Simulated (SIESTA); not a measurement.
Runs of SIESTA 5.4.2 on SnSb. The structure is cubic, space group Fm-3m (No. 225). The conventional cell has a = 6.130 Å, b = 6.130 Å, c = 6.130 Å, α = 90.00°, β = 90.00°, γ = 90.00°. Around Sb (site symmetry m-3m) lie 6 Sn at 3.06 Å. Sn (site symmetry m-3m) is surrounded by 6 Sb at 3.06 Å. Measurements of this composition are mostly on another form, of space group No. 166.

| task | level | potentials or basis | spin | cell | k mesh | force tolerance | broadening (eV) | window to (eV) | optical mesh offset | split norm | energy shift | other keys | gap on the mesh (eV) | pressure (GPa) | moment (μB) |
| --- | --- | --- | --- | --- | --- | --- | --- | --- | --- | --- | --- | --- | --- | --- | --- |
| relaxation of cell and atoms | LDA | SPMS 1.0 NC or PseudoDojo by element (PBE files), DZDP (energy shift 0.005 Ry) | off | relaxed from: cell strained at random at fixed volume | 8 × 9 × 8 | 0.02 eV/Å | - | - | - | - | 0.005 Ry | - | none | 0.0 | - |
| band structure | BP86 | SG15 1.2 NC or PseudoDojo by element (PBE files), DZP (energy shift 0.002 Ry) | non-collinear, zero start | atoms moved at random, drawn with an rms of 0.02 Å | 6 × 6 × 6 | - | - | - | - | - | 0.002 Ry | - | none | 3.7 | 0.00 |
| optical spectrum | optB88-vdW | PseudoDojo 0.5 standard (PBE files), TZDP (energy shift 0.01 Ry) | off | as given | 8 × 8 × 8 | - | 0.1 eV | 40 eV | true | - | 0.01 Ry | - | none | (a) | - |
| band structure | revPBE+D4 | PseudoDojo 0.4 standard (PBE files, fully relativistic), DZP (energy shift 0.002 Ry) | non-collinear, zero start, SOC | volume scaled by 1.04 | 6 × 6 × 6 | - | - | - | - | 0.2 | 0.002 Ry | splitnorm = 0.2 | none | -1.8 | 0.00 |

Alike in all rows: smearing fermi-dirac 0.05 eV; grid cutoff 500 Ry.

Fill in the values left out.

(a) 2.5.

Caveats: semicore shells carry a single zeta, which can move pressures by several GPa and volumes by a few percent; the potentials were made for another functional, which shifts forces and pressure; the basis of atomic orbitals isn't converged, which shifts pressures, moduli and gaps; spin-orbit coupling is left out, which moves the levels of the heavy elements (some runs); the basis holds too few empty states to meet the f-sum rule, so the spectrum is short of weight at high energy (some runs); spectra need much finer meshes, so this one isn't converged (some runs); independent-particle spectra lack excitons (some runs).

A k mesh can miss the band edges, and rows without SOC leave out spin-orbit coupling on Sb, Sn.

A gap of «none» marks a metal or a gap under the smearing width.

Runs at the PBE level aren't shown here.

Time and hardware: 4 timed runs behind this (inputs of 2 atoms) needed 77 s to 5.5 min of wall time each, on one thread of Arm Neoverse V1. Among them: BP86 band structure, 77 s; revPBE+D4 band structure with spin-orbit coupling, 99 s. Each time covers all that its run computed. The hosts were shared with other jobs, which can slow a run.
